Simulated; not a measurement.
**SrTl: enthalpy against pressure**

SrTl, Pm-3m, a = 4.112 Å. The structure is a COD entry; whether it is the stable form wasn't checked. The program: PBE, PAW, 420 eV, Γ-centred 10×10×10 mesh on 2 atoms, Gaussian smearing 0.10 eV; no spin polarisation. Cell and atoms are relaxed at each pressure, and no other structure is tried, so the rows at high pressure may lie past a change of phase. y is the enthalpy over the state at zero pressure; there V0 = 34.761 Å³/atom. The pressures are the targets, met within 0.05 GPa.

```
P (GPa) y (eV/atom)
   -2.0      -0.4552
    0.0       0.0000
    2.0       0.4195
    5.0       1.0057
   10.0       1.9068
   20.0            ?
   40.0       6.3584
```

Fit y = c1 P + c2 P² + c3 P³ to the other rows, say what c1 and c2 mean, and predict the missing value.

Least squares on the rows shown. y = 0.21707 P − 0.0030729 P² + 4.0505×10⁻⁵ P³. Since dH/dP = V, c1 is V0: 0.21707 eV/GPa × 160.2 = 34.775 Å³ against 34.761; c2 = −V0/(2B0) gives B0 = 35 GPa, where a Birch–Murnaghan fit to the volumes of the same runs (not shown) gives 25 GPa: a cubic over this range folds the higher terms into c2. Above P = −c2/(3 c3) = 25 GPa the cubic's slope, the volume, would rise with pressure, so the form fails there. At P = 20.0 the fit asked for gives 3.4363 eV/atom. The run gave 3.5244 eV/atom, so the fit is 0.0881 eV/atom too low, 1.3 % of the span of the series, against an rms of 0.0055 eV/atom on the fitted rows. With a term in P⁴ added, a fit to the same known rows predicts 3.6476 eV/atom, which misses by about as much or more on the other side: the known rows don't fix the higher terms.

The mesh isn't the same in all rows (10×10×10, 12×12×12). Spin–orbit coupling is left out, which can shift energies with elements as heavy as these.

Timing: 7 of the runs behind this (inputs of 2 atoms) took 12 to 37 s of wall time each (median 21 s), on one thread of Intel Xeon at 2.5 GHz (Skylake/Cascade Lake), where recorded. For example: PBE cell relaxation, 37 s. Launch command of the longest: `dft run input.yaml --threads 1 --pin off --max-ram 2560MiB --backend cpu --events-out ev --progress --plain --runs-dir out`. Some hosts were shared with other jobs. The program was a development build.
